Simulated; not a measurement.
EuO under changes of volume

One of the cells (17.013 Å³/atom); the others are scaled copies at fixed shape and fractional positions:

```xyz
2
Lattice="0.0000 2.5720 2.5720 2.5720 0.0000 2.5720 2.5720 2.5720 0.0000" Properties=species:S:1:pos:R:3 pbc="T T T"
Eu    0.0000    0.0000    0.0000
O     2.5720    2.5720    2.5720
```

| Quantity | Value |
| --- | --- |
| Program | unnamed code |
| Functional | PBEsol |
| Potentials or basis | built-in PAW |
| Cutoff | 420 eV (not typed: the program's choice for these potentials) |
| k mesh | 9 × 9 × 9 |
| Occupations | fermi-dirac, width 0.05 eV |
| Spin | collinear spin, ferromagnetic start |
| Starting moments | [7.0, 0.0] μB |

```tsv
volume (Å³/atom)	energy over the lowest point (meV/atom)	pressure (GPa)	moment (μB per cell)
15.992	0.00	-4.4	6.93
16.333	11.03	-6.1	6.94
16.673	?	?	?
17.013	43.56	-9.1	6.97
17.354	64.29	-10.4	6.98
17.694	87.53	-11.5	6.98
18.034	112.95	-12.4	6.99
```

Problem. What does the run at 16.673 Å³/atom give?

Solution. Energy over the lowest point 25.70 meV/atom; pressure -7.7 GPa; moment 6.96 μB per cell.

Worked out: A Birch-Murnaghan fit of order 3 (a polynomial in V^(-2/3)) to the other rows has no minimum within the range. It gives 25.68 meV/atom at 16.673 Å³/atom, against the run's 25.70, and -dE/dV = -7.7 GPa, against -7.7. A straight line through the other rows of the moment, of slope 0.0301 μB per Å³/atom, gives 6.95 μB, against the run's 6.96.

Energies are extrapolated to zero smearing.

Caveats: a cell with one magnetic atom can't hold antiferromagnetic order, which such compounds often take; without U or exact exchange the f levels are misplaced, which can close gaps and shift moments and volumes; the PAW data sets come from PBE, with cores solved anew for the run's functional, which leaves a small shift of forces and pressure.

Cost: 7 timed runs behind this (PBEsol single point; inputs of 2 atoms) took 1.1 to 1.4 s of wall time each (median 1.2 s), on 2 threads of AMD EPYC 9B45 (Zen 5). Launch command: `dft run input.yaml --threads 2 --pin off --max-ram 5120MiB --backend cpu --events-out ev --progress --plain --runs-dir out`. The hosts were shared, so the times are rough. The program was a development build.
